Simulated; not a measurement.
The system is ZrPbO3.

```
Pb Zr O
1.0
     4.20893    0.00000    0.00000
     0.00000    4.20893    0.00000
     0.00000    0.00000    4.20893
Pb Zr O
1 1 3
Direct
  0.50000 0.50000 0.50000
  0.00000 0.00000 0.00000
  0.00000 0.50000 0.00000
  0.00000 0.00000 0.50000
  0.50000 0.00000 0.00000
```

The cell is a database's computed one.

Base run:

- Program: an electronic-structure code
- Functional: PBE0
- Potentials or basis: built-in PAW
- Cutoff: 420 eV
- Density cutoff: 1680 eV
- k mesh: 4 × 4 × 4
- Occupations: fixed
- Spin: no spin polarisation

Its results: band gap on the k mesh 4.14 eV, direct.

The run is repeated on the same cell with these changes: functional from PBE0 to HSE06; level from pbe0 to hse06. What comes out?

Band gap on the k mesh 3.47 eV, direct.

Caveats: spin-orbit coupling is left out, which as a rule narrows the gap of such compounds by several tenths of an eV.

Not every run made on this cell is shown here.

Wall time of the runs with 5 atoms in the input: HSE06 band structure, 25 s; PBE0 band structure, 28 s. They ran on one NVIDIA H100 GPU, with 2 threads of AMD EPYC 7R13 (Zen 3). Each time covers all that its run computed. The hosts were shared with other jobs. The program was a development build.
